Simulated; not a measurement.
# Fe5Si3, a database entry at a rescaled volume

```
Fe Si
1.0
     3.33793    5.78146    0.00000
    -3.33793    5.78146    0.00000
     0.00000    0.00000    4.66359
Fe Si
10 6
Direct
  0.33333 0.33333 0.00000
  0.66667 0.66667 0.50000
  0.66667 0.66667 0.00000
  0.33333 0.33333 0.50000
  0.22670 0.77330 0.25000
  0.22670 0.00000 0.75000
  0.00000 0.22670 0.25000
  0.77330 0.22670 0.75000
  0.77330 0.00000 0.25000
  0.00000 0.77330 0.75000
  0.59900 0.40100 0.25000
  0.59900 0.00000 0.75000
  0.00000 0.59900 0.25000
  0.40100 0.59900 0.75000
  0.40100 0.00000 0.25000
  0.00000 0.40100 0.75000
```

Single point with PBE, no spin polarisation. Cutoff 420 eV, PAW datasets, 6×6×7 Γ-centred k mesh, fermi-dirac filling (width 0.1 eV).

Problem. Is there a gap?

Solution. It is a metal, with about 25 states/eV a cell as the mean within 0.25 eV of the Fermi level, mostly Fe d (96 %).

Problem. Where is the largest force?

Solution. The largest is on Fe8 (and as large on other atoms): 0.52 eV/Å, components (-0.52, 0.00, 0.00). It makes 94° with the line to a nearest neighbour, Si12 at 2.32 Å.

Problem. Which element gives electrons and which takes them?

Solution. Bader charges in e: Fe -0.24 to +0.05, Si +0.11. In the mean Si gives up most and Fe takes most.

Problem. Is it stable against the elements?

Solution. -0.27 eV an atom against the elements' usual phases (free molecules for gases, crystals otherwise, with no correction for O₂ or N₂), so it is bound against them; other compounds may still compete. Relaxing would lower it.

Problem. Describe some of the short contacts.

Solution. Fe–Fe at 2.33 Å: least valence density 0.47 e/Å³ and ELF 0.29 there. Fe–Si at 2.33 Å is left out, since its least density falls inside a PAW sphere. Both are smooth PAW fields, read partly inside the augmentation spheres.

Origin: a database entry at a rescaled volume. Caveats: no spin polarisation, so a magnetic state may lie lower.

Run time: the run behind this (16 atoms in its input) took 4.9 min on one thread (processor not recorded). The program was a development build.
